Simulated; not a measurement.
All numbers below come from DFT PBE, scalar-relativistic, plane waves, PAW. All cells share a 420 eV cutoff and Γ-centred k meshes spaced at most 0.3 Å⁻¹ (0.19 for metals, 2π included).

All energies are static (0 K, no zero-point motion). Only the structures computed here compete, so a lower one can exist. The k mesh leaves about 4 meV/atom of noise in metals. Spin–orbit coupling is left out. No run is spin-polarised.

(1) Which is lower for Nb₃Sb, the BiF3 (D0_3) or the A15 structure, and by how much?

(2) Which is lower for Nb₃Sb, the A15 or the Cu3Au (L1_2) structure, and by how much?

(3) Which is lower for Nb₃Sb, the BiF3 (D0_3) or the Cu3Au (L1_2) structure, and by how much?

## Answers

(1) The A15 structure, by 298 meV/atom. It takes 18.6 Å³/atom against 18.7.

(2) The A15 structure, by 140 meV/atom. It takes 18.6 Å³/atom against 18.7.

(3) The Cu3Au (L1_2) structure, by 158 meV/atom. It takes 18.7 Å³/atom against 18.7.

Run times: 6 of the runs behind this (PBE cell relaxation) needed 5.4 s to 2.1 min of wall time each (median 39 s), on 1 to 4 threads of Arm Neoverse V2 or Intel Xeon at 2.5 GHz (Skylake/Cascade Lake), where recorded. Some hosts were shared, and the program was a development build.
